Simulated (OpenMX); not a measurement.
Runs of OpenMX 3.8.5 on CuO (Tenorite). The structure is monoclinic, space group C2/c (No. 15). The conventional cell has a = 4.555 Å, b = 3.329 Å, c = 4.988 Å, α = 90.00°, β = 99.54°, γ = 90.00°. Cu (site symmetry -1) is surrounded by 4 O at 1.90 to 1.91 Å. O (site symmetry 2) has 4 Cu at 1.90 to 1.91 Å as nearest neighbours. 

```tsv
cell	gap on the mesh (eV)	pressure (GPa)	largest force (eV/Å)
C2/c, 9.32 Å³/atom	none	28.3	(b)
C2/c, 10.13 Å³/atom	none	8.7	(a)
C2/c, 9.73 Å³/atom	none	17.4	0.03
C2/c, 10.95 Å³/atom	none	-4.1	0.38
C2/c, 10.54 Å³/atom	none	1.7	0.28
C2/c, 8.92 Å³/atom	none	41.7	0.35
```

Alike in all rows: task single point; level PBE; potentials or basis OpenMX 2013 PBE set, Cu6.0H-s3p2d2, O6.0-s2p2d1, grid cutoff 500 Ry; no spin polarisation; k mesh 7 × 7 × 5; smearing fermi-dirac 0.05 eV.

Q: Estimate the missing entries.

A: (a) 0.17; (b) 0.14.

Caveats: the basis of atomic orbitals isn't converged, which shifts pressures, moduli and gaps; the run has no spin polarisation; semilocal functionals often make such compounds metallic where correlation or magnetic order opens a gap, which also shifts bond lengths.

A gap of «none» marks a metal or a gap under the smearing width.

Time and hardware: 6 timed runs behind this (PBE single point; inputs of 4 atoms) took 2.4 to 2.8 min of wall time each (median 2.6 min), on one thread of Arm Neoverse V1. Launch command: `openmx CuO.dat -nt 1 > CuO.std`. The hosts were shared, so the times are rough.
